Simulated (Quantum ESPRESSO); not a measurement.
# PrO under changes of volume

One of the cells (16.375 Å³/atom); the others are scaled copies at fixed shape and fractional positions:

```xyz
2
Lattice="0.0000 2.5394 2.5394 2.5394 0.0000 2.5394 2.5394 2.5394 0.0000" Properties=species:S:1:pos:R:3 pbc="T T T"
Pr    0.0000    0.0000    0.0000
O     2.5394    2.5394    2.5394
```

The cell comes from a database or a generator and needn't be the stable form of this composition.

* Program: Quantum ESPRESSO 7.5
* Functional: PBE
* Potentials or basis: SSSP 1.3 efficiency PBE
* Cutoff: 748 eV
* Density cutoff: 5987 eV
* k mesh: 9 × 9 × 9
* Occupations: fermi-dirac, width 0.05 eV
* Spin: collinear spin, ferromagnetic start
* Starting moments: [2.0, 0.0] μB

| volume (Å³/atom) | energy over the lowest point (meV/atom) | pressure (GPa) | moment (μB per cell) |
| --- | --- | --- | --- |
| 15.392 | 2.35 | 2.7 | 2.26 |
| 15.720 | 0.00 | 0.0 | 2.29 |
| 16.047 | 2.76 | -2.3 | 2.33 |
| 16.375 | 9.82 | -4.3 | 2.38 |
| 16.702 | ? | ? | ? |
| 17.030 | 34.48 | -7.6 | 2.47 |

**Question.** What does the run at 16.702 Å³/atom give?

**Answer.** Energy over the lowest point 20.53 meV/atom; pressure -6.0 GPa; moment 2.42 μB per cell.

Worked out: A Birch-Murnaghan fit of order 3 (a polynomial in V^(-2/3)) to the other rows has its minimum at 15.70 Å³/atom with B0 = V·E''(V) = 120 GPa and B' = 6.5. It gives 20.57 meV/atom at 16.702 Å³/atom, against the run's 20.53, and -dE/dV = -6.1 GPa, against -6.0. A straight line through the other rows of the moment, of slope 0.131 μB per Å³/atom, gives 2.42 μB, against the run's 2.42.

Energies are extrapolated to zero smearing.

Caveats: the magnetic or orbital state may not be the lowest; without U or exact exchange the f levels are misplaced, which can close gaps and shift moments and volumes.

Cost: 6 timed runs behind this (PBE single point; inputs of 2 atoms) took 73 s to 1.7 min of wall time each (median 90 s), on one thread of Intel Xeon Platinum 8488C (Sapphire Rapids). Launch command: `OMP_NUM_THREADS=1 pw.x -in pw.in > pw.out`. The hosts were shared, so the times are rough.
